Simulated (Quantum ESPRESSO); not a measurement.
Crystal: MgTe.

```
Te Mg
1.0
     4.52000    0.00000    0.00000
    -2.26000    3.91443    0.00000
     0.00000    0.00000    7.33000
Te Mg
2 2
Direct
  0.66667 0.33333 0.88500
  0.33333 0.66667 0.38500
  0.66667 0.33333 0.50000
  0.33333 0.66667 0.00000
```

```yaml
Program: Quantum ESPRESSO 7.5
Task: single point
Functional: PBE
Potentials_or_basis: SSSP 1.3 efficiency PBE
Cutoff: 748 eV
Density_cutoff: 5987 eV
k_mesh: 7 × 7 × 4
Occupations: fermi-dirac, width 0.05 eV
Spin: no spin polarisation
```

On this cell: pressure 2.3 GPa; largest force 0.237 eV/Å; band gap on the k mesh 2.56 eV, direct.

The same run follows on a disturbed copy (atoms moved at random, drawn with an rms of 0.05 Å):

```
Te Mg
1.0
     4.52000    0.00000    0.00000
    -2.26000    3.91443    0.00000
     0.00000    0.00000    7.33000
Te Mg
2 2
Cartesian
  2.2785 1.3147 6.5512
  0.0286 2.6116 2.7888
  2.2627 1.2591 3.6504
  -0.0238 2.6745 0.0118
```

Task: What changes?

Result: The energy moves by +11.9 meV/atom; pressure 2.5 GPa; largest force 0.720 eV/Å; band gap on the k mesh 2.52 eV, direct.

Forces in eV/Å, atoms in the order of the input:
```
Te  -0.205  0.297 -0.623
Te  -0.122 -0.240  0.045
Mg   0.121  0.255  0.422
Mg   0.207 -0.312  0.157
```

Stress tensor (GPa, compression positive):
```
 2.29  0.13  0.28
 0.13  3.81 -0.06
 0.28 -0.06  1.33
```

Caveats: spin-orbit coupling is left out, which moves the levels of the heavy elements; an odd mesh through Γ misses points on the zone boundary, where band edges often lie.

Timing: of two timed runs behind this (PBE single point; inputs of 4 atoms), the shorter needed 67 s of wall time and the longer 3.6 min, on one thread of Arm Neoverse V1. Launch command: `OMP_NUM_THREADS=1 pw.x -in pw.in > pw.out`. The hosts were shared with other jobs, which can slow a run.
